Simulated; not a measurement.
Crystal: YbS.

```xyz
2
Lattice="0.0000 2.8385 2.8385 2.8385 0.0000 2.8385 2.8385 2.8385 0.0000" Properties=species:S:1:pos:R:3 pbc="T T T"
Yb    2.8385    2.8385    2.8385
S     0.0000    0.0000    0.0000
```

Program: an electronic-structure code. Alike in all runs: task band structure; potentials or basis built-in PAW; spin collinear, ferromagnetic start; cell as given; cutoff (eV) 420; smearing fermi-dirac 0.05 eV.

Q: Order these runs on this cell by their band gap on the k mesh, lowest first.
A. level HSEsol; k mesh 4 × 4 × 4; points for each segment of the path 4; mesh quality coarse
B. level PBEsol0; k mesh 4 × 4 × 4; points for each segment of the path 4; mesh quality coarse
C. level HSE03; k mesh 4 × 4 × 4; points for each segment of the path 4; mesh quality coarse
D. level LDA; k mesh 8 × 8 × 8; points for each segment of the path 14; mesh quality not flagged

A: D (metal), C (0.73 eV), A (0.88 eV), B (1.60 eV).

Caveats: some runs use coarse meshes; spin-orbit coupling is left out, which moves the levels of the heavy elements; the magnetic or orbital state may not be the lowest (some runs); without U or exact exchange the f levels are misplaced, which can close gaps and shift moments and volumes (some runs).

A k mesh can miss the band edges.

Not every run made on this cell is shown here.

Wall-clock times with 2 atoms in the input: LDA band structure, 5.5 s; HSE03 band structure, 97 s; PBEsol0 band structure, 3 min; HSEsol band structure, 3.5 min. They ran on 2 threads of various AMD EPYC and Arm Neoverse processors. This isn't a like-for-like benchmark. The hosts were shared with other jobs. The program was a development build.
